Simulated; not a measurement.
# ZrSe2: a single-point run

Aim: a sound single-point run of ZrSe2. The structure is shown as the input types it.

The COD entry's cell or inner coordinates are ideal or old and differ from later refinements, so a difference from it is no clean test against experiment.

Computed with an electronic-structure code (density functional or hybrid calculation with the settings of its input, plane waves (as first typed), unless a step's input says otherwise).

4 further runs of the same task are left out: 1 for a known fault of the program, 3 that didn't finish.

## 1. The system as given

Symmetry: P-3m1, No. 164, trigonal system. Conventional cell: a = 3.789 Å, b = 3.789 Å, c = 6.181 Å, α = 90.00°, β = 90.00°, γ = 120.00°. Zr (site symmetry -3m) is surrounded by 6 Se at 2.69 Å. Around Se (site symmetry 3m) lie 3 Zr at 2.69 Å.

Coordinates:

```
CELL_PARAMETERS angstrom
3.78939 0.00000 0.00000
-1.89469 3.28170 0.00000
0.00000 0.00000 6.18068
ATOMIC_POSITIONS crystal
Zr 0.00000 0.00000 0.00000
Se 0.33333 0.66667 0.25375
Se 0.66667 0.33333 0.74625
```

## 2. The calculation

File input.yaml:

```yaml
crystal:
  lattice:
    - [3.7893855136, 0.0, 0.0]
    - [-1.8946927568, 3.2817041195, 0.0]
    - [0.0, 0.0, 6.1806782015]
  atoms:
    - { symbol: Zr, position: [0.0, 0.0, 0.0] }
    - { symbol: Se, position: [0.3333333333, 0.6666666667, 0.253745324] }
    - { symbol: Se, position: [0.6666666667, 0.3333333333, 0.746254676] }
kpoints:
  mp_grid: { grid: [6, 6, 4] }
hamiltonian:
  xc: pbe
scf:
  occupations: { method: fixed }
  n_extra_bands: 4
  convergence: { dr2_threshold: 0.01 }
  max_iter: 62
output:
  forces: true
  stress: true
  eigenvalues: true
```

The run is started by

```sh
$ dft run input.yaml --threads 4 --pin off --max-ram 3686MiB --backend cpu --events-out ev --progress --plain --runs-dir out
```

Q: Will this input give a usable result? If not, why, and what should change?

This run ends as converged, with warnings (force scf threshold loose, stress scf threshold loose). Its log warns: «scf.convergence.dr2_threshold = 1e-2 eV is looser than this run's default, which is 1e-7 eV or tighter. The error in the forces grows as the threshold's square root ...»

The threshold asked is loose, but the program put off the close and ended at dr2 = 3.1e-8, so little accuracy was lost here.

Run again and compare: delete scf.convergence.dr2_threshold (the default then holds).

Run times: of two timed runs behind this (inputs of 3 atoms), the shorter took 0.65 s of wall time and the longer 0.92 s, on 4 threads (processor not recorded). For example: PBE single point, 0.92 s. The program was a development build.
